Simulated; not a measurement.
The system is Y2BiO2.

```
Bi Y O
1.0
    -1.93561    1.93561    6.73631
     1.93561   -1.93561    6.73631
     1.93561    1.93561   -6.73631
Bi Y O
1 2 2
Direct
  0.00000 0.00000 0.00000
  0.33158 0.33158 0.00000
  0.66842 0.66842 0.00000
  0.25000 0.75000 0.50000
  0.75000 0.25000 0.50000
```

The cell comes from a database or a generator and needn't be the stable form of this composition.

Base run:

| Property | Result |
| --- | --- |
| Program | unnamed code |
| Functional | LDA |
| Potentials or basis | built-in PAW |
| Cutoff | 420 eV (not typed: the program's choice for these potentials) |
| k mesh | 10 × 10 × 10 |
| Occupations | fermi-dirac, width 0.05 eV |
| Spin | no spin polarisation |
| Hubbard terms | Y d U = 5 eV |

Its results: band gap on the k mesh none (metal or under the smearing width); pressure 1.0 GPa; largest force 0.022 eV/Å.

Problem. The run is repeated on the same cell with these changes: hubbard terms from Y d U = 5 eV to Y d U = 3 eV. What comes out?

Solution. Band gap on the k mesh none (metal or under the smearing width); pressure -1.7 GPa; largest force 0.219 eV/Å.

Caveats: spin-orbit coupling is left out, which moves the levels of the heavy elements; an odd number of electrons without spin polarisation forces a metal; a magnetic or distorted state may lie lower; U without spin polarisation on a metal has little footing; the PAW data sets come from PBE, with cores solved anew for the run's functional, which leaves a small shift of forces and pressure; the density of states is complete only up to the lowest level of the last band computed.

Two timed runs behind this (inputs of 5 atoms) took 37 s of wall time each, on 2 threads of Arm Neoverse V2. Launch command: `dft run input.yaml --threads 2 --pin off --max-ram 5632MiB --backend cpu --events-out ev --progress --plain --runs-dir out`. The hosts were shared with other jobs. The program was a development build.
